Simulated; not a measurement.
# Debugging a calculation of Bi$_{2}$Te$_{3}$

Intended: Bi$_{2}$Te$_{3}$, r2SCAN, plane waves and PAW. The input:

```yaml
crystal:
  lattice:
    - [2.2085012539, 1.2750787934, 9.94667]
    - [-2.2085012539, 1.2750787934, 9.94667]
    - [0.0, -2.5501575869, 9.94667]
  atoms:
    - { symbol: Bi, position: [0.812, 0.812, 0.812] }
    - { symbol: Bi, position: [0.402, 0.402, 0.402] }
    - { symbol: Te, position: [0.611, 0.611, 0.611] }
    - { symbol: Te, position: [0.2, 0.2, 0.2] }
    - { symbol: Te, position: [0.0, 0.0, 0.0] }
basis:
  ecutwfc: 500
kpoints:
  mp_grid: { grid: [12, 12, 12] }
hamiltonian:
  xc: r2scan
scf:
  occupations: { method: gaussian, width: 0.1 }
  max_iter: 2
output:
  forces: true
  stress: true
  eigenvalues: true
```

Command:

```bash
dft run input.yaml --threads 1 --pin off --max-ram 2560MiB --backend cpu --events-out ev --progress --plain --runs-dir out
```

Output, shortened (HF is the Harris–Foulkes energy, dr2 the density residual in eV):

```text
basis.fft_grid_basis auto: the FFT boxes are laid along the combinations [[1, 0, -1], [0, 1, -1], [0, 0, 1]] of the cell's own vectors, 4.417, 4.417 and 10.268 Å long. The dense box has 36×36×75 points. Along the cell's own vectors, as sized, it would have 75×75×75, 4.34 times as many. Of the 6 symmetry operations that the crystal satisfies within crystal.symmetry.tolerance (time reversal apart …
Pseudopotential: Bi, paw, valence charge 15, recommended cutoff 500 eV (meta_gga)
Pseudopotential: Te, paw, valence charge 16, recommended cutoff 500 eV (meta_gga)
Crystal: 5 atoms, lattice volume = 168.060 Å³
Basis set: ecut = 500 eV, 4237 PW (Γ), FFT grids on a1−a3, a2−a3, a3, exchange–correlation on 144×144×300 points (64 copies of the dense FFT grid, shifted against one another)
Bands: 47, of which v1, the nominal top of the filled ones, is band 39 counted from 1 (38 counted from 0)
Symmetry: 6 space group operations
Space group: R3m (ITA 160), of the structure as read, at distance tolerance 5.5e-5 Å
k-points: 189 of 1728 (time reversal used)
PAW frozen core: Bi, regenerated for the run's functional (the file was generated under x = pbe(κ = 0.804, μ = 0.2195), c = pbe(β = 0.0667))
PAW frozen core: Te, regenerated for the run's functional (the file was generated under x = pbe(κ = 0.804, μ = 0.2195), c = pbe(β = 0.0667))
Initial density: superposition of atomic densities, corrected by the library's trained network
SCF iter   1: HF=-45806.107197 eV  Δρ=4.09e-3  dr2=1.05e-1  dr2_τ=2.08e-3
SCF iter   2: HF=-45806.120637 eV  Δρ=2.59e-3  dr2=5.01e-2  dr2_τ=2.27e-4
Error: did not converge after 2 iterations: dr2 = 5.01e-2 (threshold 1.00e-7), under the density mixer `msr1`, which `scf.mixing.algorithm: auto` chose by the deck's other keys (type `scf.mixing.algorithm: msr1` to keep it); raise `scf.max_iter`, which need not help a stalled SCF …
```

Problem. Why did this happen?

Solution. The fault is too few SCF iterations allowed. The limit came before the density residual met its threshold. The cure is a higher or no limit.

Mended input, as a difference:

```diff
 scf:
-  max_iter: 2
```

With the mended input the run converges and gives no gap, a pressure of 0.98 GPa.

The mended run took 8.7 min on 1 thread of Intel(R) Xeon(R) Processor @ 2.50GHz (Skylake/Cascade Lake), on a shared host, peak memory 1.6 GiB.

This form isn't the usual stable structure of the compound.